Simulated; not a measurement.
CSO:

```
CELL_PARAMETERS angstrom
3.29399 1.90179 2.02352
-3.29399 1.90179 2.02352
0.00000 -3.80357 2.02352
ATOMIC_POSITIONS crystal
S 0.54100 0.54100 0.54100
O 0.99149 0.99149 0.99149
C 0.79770 0.79770 0.79770
```

The cell comes from a database or a generator and needn't be the stable form of this composition.

Program: an electronic-structure code. Alike in all runs: task single point; potentials or basis built-in PAW; no spin polarisation; cell as given; k mesh 4 × 4 × 4; cutoff (eV) 500; smearing fermi-dirac 0.05 eV.

**Question.** Order these runs on this cell by their band gap on the k mesh, lowest first.
A. level r2SCAN0; share of exact exchange 0.25
B. level r2SCAN0 form with a typed share of exact exchange; share of exact exchange 0.15
C. level r2SCAN0 form with a typed share of exact exchange; share of exact exchange 0.1
D. level r2SCAN0 form with a typed share of exact exchange; share of exact exchange 0.5
E. level r2SCAN0 form with a typed share of exact exchange; share of exact exchange 0.35

**Answer.** C (6.16 eV), B (6.54 eV), A (7.31 eV), E (8.08 eV), D (9.24 eV).

Caveats: forces of over 1 eV/Å show positions far from the minimum, so gaps and moduli don't describe the material at rest.

A k mesh can miss the band edges.

Run times: 5 timed runs behind this (inputs of 3 atoms) needed 15 to 20 s of wall time each (median 17 s), on 2 threads of Intel Xeon 6975P-C (Granite Rapids). Of these: r2SCAN0 single point, 16 s. Launch command: `dft run input.yaml --threads 2 --pin off --max-ram 5632MiB --backend cpu --events-out ev --progress --plain --runs-dir out`. The hosts were shared with other jobs. The program was a development build.
